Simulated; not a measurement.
The system is CrB2.

```
Cr B
1.0
     2.97000    0.00000    0.00000
    -1.48500    2.57210    0.00000
     0.00000    0.00000    3.07000
Cr B
1 2
Direct
  0.00000 0.00000 0.00000
  0.66667 0.33333 0.50000
  0.33333 0.66667 0.50000
```

Base run:

| Item | Value |
| --- | --- |
| Program | unnamed code |
| Functional | HSE06 |
| Potentials or basis | built-in PAW |
| Cutoff | 420 eV |
| Density cutoff | 1680 eV |
| k mesh | 8 × 8 × 6 |
| Occupations | fermi-dirac, width 0.05 eV |
| Spin | collinear spin, ferromagnetic start |
| Starting moments | [3.0, 0.0, 0.0] μB |

Its results: band gap on the k mesh none (metal or under the smearing width); net moment 2.27 μB per cell; site moments Cr +2.30; B -0.06 μB.

Question: The run is repeated on the same cell with these changes: k mesh from 8 × 8 × 6 to 5 × 5 × 5. What comes out?

Answer: Band gap on the k mesh none (metal or under the smearing width); net moment 2.16 μB per cell; site moments Cr +2.22; B -0.07 μB.

Caveats: some runs use coarse meshes; the magnetic or orbital state may not be the lowest; a cell with one magnetic atom can't hold antiferromagnetic order, which such compounds often take.

Not every run made on this cell is shown here.

Time and hardware: of two timed runs behind this (HSE06 band structure; inputs of 3 atoms), the shorter took 2.9 min of wall time and the longer 4.4 min, on 2 threads of AMD EPYC 7R13 (Zen 3) or Intel Xeon Platinum 8375C (Ice Lake), plus one NVIDIA H100 GPU for one of the runs. The hosts were shared, so the times are rough. The program was a development build.
